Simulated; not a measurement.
A crystal relaxed with r2SCAN has space group Fd-3m:1 (No. 227) and a = 7.979 Å.

```
atom  site       x       y       z
  Xx    8b  0.0000  0.0000  0.5000
  Al    8a  0.2500  0.2500  0.2500
   O   16c  0.1250  0.1250  0.1250
```

r2SCAN gives an indirect gap of 3.72 eV, from L to Γ; the least direct gap is 3.73 eV at Γ. Least and direct gap differ so little that the kind isn't settled. HSE06 gives an indirect gap of 4.56 eV, from L to Γ; the least direct gap is 4.57 eV at Γ. Least and direct gap differ so little that the kind isn't settled. PBE gives an indirect gap of 3.06 eV, from L to Γ; the least direct gap is 3.07 eV at Γ. Least and direct gap differ so little that the kind isn't settled. Meshes: r2SCAN 6×6×6, HSE06 4×4×4, PBE 6×6×6. r2SCAN's ε∞ is 2.5 in all directions.

**Question.** Which element is Xx?
A. Rb
B. Li
C. K
D. Na

**Answer.** C. Xx is K: KAlO2 (started from an entry of an open crystallographic database). Around K lie 12 O at 3.31 Å and 4 Al at 3.46 Å and 4 K at 3.46 Å; around Al lie 4 O at 1.73 Å and 4 K at 3.46 Å; around O lie 2 Al at 1.73 Å and 6 K at 3.31 Å.

The values are computed, spin-unpolarised, and not measurements.

The meshes of the hybrids are coarse, so their gaps aren't converged to the digits shown.

Cost: 7 timed runs behind this (inputs of 8 atoms) took 3.8 to 24 s of wall time each (median 15 s), on 2 threads of AMD EPYC 7R13 (Zen 3), plus one NVIDIA H100 GPU for 2 of the runs. Of these: PBE band structure, 3.8 s on 2 threads; HSE06 single point, 24 s on one NVIDIA H100 GPU, with 2 threads. This isn't a like-for-like benchmark. The hosts were shared with other jobs. The program was a development build.
